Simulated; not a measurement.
LaN:

```
CELL_PARAMETERS angstrom
4.45848 0.00000 0.00000
0.00000 4.45848 0.00000
0.00000 0.00000 3.75611
ATOMIC_POSITIONS crystal
La 0.00000 0.50000 0.73851
La 0.50000 0.00000 0.26149
N 0.00000 0.00000 0.00000
N 0.50000 0.50000 0.00000
```

The cell comes from a database or a generator and needn't be the stable form of this composition.

- Program: an electronic-structure code
- Task: relaxation of cell and atoms
- Functional: HSE06
- Potentials or basis: built-in PAW
- Cutoff: 420 eV (not typed: the program's choice for these potentials)
- k mesh: 4 × 4 × 4
- Occupations: fermi-dirac, width 0.05 eV
- Spin: no spin polarisation

At the start: volume 18.67 Å³/atom.

**Question.** Where does the relaxation end?

**Answer.** It ends after 4 steps and the volume is 18.29 Å³/atom (-2.0 %); space group P4/nmm (No. 129, to 0.05 Å).

The path:
```
step  energy change (eV)  largest force (eV/Å)  volume (Å³)
   1              0.0000                0.2061        74.66
   2             -0.0103                0.0157        73.15
   3             -0.0104                0.0034        73.16
   4             -0.0089                0.0032        73.16
```

Final structure:
```
La N
1.0
     4.43372    0.00000    0.00000
     0.00000    4.43372    0.00000
     0.00000    0.00000    3.72166
La N
2 2
Direct
  0.00000 0.50000 0.73747
  0.50000 0.00000 0.26253
  0.00000 0.00000 0.00000
  0.50000 0.50000 0.00000
```

Caveat: the magnetic or orbital state may not be the lowest; the plane-wave basis is chosen anew once the cell has moved, so the energies of steps on either side of that aren't comparable; the PAW data sets come from PBE, with cores solved anew for the run's functional, which leaves a small shift of forces and pressure.

The HSE06 cell relaxation behind this (4 atoms in its input) took 74 s of wall time on one NVIDIA H100 GPU, with 2 threads of AMD EPYC 7R13 (Zen 3). The host was shared with other jobs. The program was a development build.
